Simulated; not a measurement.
## Sensitivity of the gradients in SiO₂ to the input

Cell: a Materials Project structure (computed, not necessarily an observed phase), atoms as given.

```
CELL_PARAMETERS angstrom
6.87585 0.00000 0.00000
0.00000 7.01170 0.00000
0.00000 0.00000 7.01261
ATOMIC_POSITIONS crystal
Si 0.75069 0.74359 0.69514
Si 0.00766 0.55508 0.99558
Si 0.49234 0.44492 0.49558
Si 0.25069 0.75641 0.30486
Si 0.74931 0.25641 0.19514
Si 0.99234 0.05508 0.50442
Si 0.24931 0.24359 0.80486
Si 0.50766 0.94492 0.00442
O 0.05868 0.18004 0.68630
O 0.94132 0.68004 0.81370
O 0.57535 0.80375 0.83568
O 0.68967 0.07914 0.06047
O 0.07535 0.69625 0.16432
O 0.18967 0.42086 0.93953
O 0.17688 0.93034 0.43622
O 0.67688 0.56966 0.56378
O 0.44132 0.81996 0.18630
O 0.92465 0.19625 0.33568
O 0.31033 0.57914 0.43953
O 0.55868 0.31996 0.31370
O 0.32312 0.06966 0.93622
O 0.81033 0.92086 0.56047
O 0.82312 0.43034 0.06378
O 0.42465 0.30375 0.66432
```

Atom numbers follow the list; atoms alike are taken as one site, whose name carries the number of the first.

Reference run. The numbers come from a DFT calculation (PBE, plane waves and PAW (field gradients read without the response of the frozen cores, which leaves them typically 4 to 6 % off), scalar-relativistic, 420 eV cutoff, Γ-centred 4×4×4 k-points, Fermi–Dirac smearing 0.02 eV).

(1) The input is changed as follows: `hamiltonian.xc`: pbe → r2scan. What happens to V_zz (10²¹ V/m²) and η?

Answers

(1) 

| site | atom | V_zz reference | η reference | V_zz changed | η changed |
| --- | --- | --- | --- | --- | --- |
| Si1 | 1 | -0.41 | 0.97 | -0.40 | 0.93 |
| Si2 | 2 | 0.40 | 0.99 | -0.40 | 0.98 |
| O9 | 9 | 9.41 | 0.20 | 9.32 | 0.19 |
| O11 | 11 | 9.60 | 0.15 | 9.50 | 0.15 |
| O12 | 12 | 9.41 | 0.18 | 9.32 | 0.18 |
| O15 | 15 | 9.62 | 0.16 | 9.53 | 0.16 |

The largest change of V_zz along a kept axis is on O11, from 9.60 to 9.50. In per cent, |V_zz| changes by -1 on O (all sites that start above 0.5). On Si2 the largest principal value lies along another axis in the second run, so the two V_zz can't be compared directly. The cutoff that the program takes moves with it, from 420 to 500 eV. SCF iterations: 6 and 8.

On the reference run: At this cell the principal stresses reach 5 GPa in size with PBE, which can matter for small gradients. The largest force is 0.3 eV/Å, so the atoms aren't at the calculated equilibrium and relaxing them would move these values.

Of two timed runs behind this (inputs of 24 atoms), the shorter needed 27 s of wall time and the longer 55 s, on one thread of AMD EPYC 9R45 (Zen 5). Launch command: `dft run input.yaml --threads 1 --pin off --max-ram 3072MiB --backend cpu --events-out ev --progress --plain --runs-dir out`. The hosts were shared, and the program was a development build.
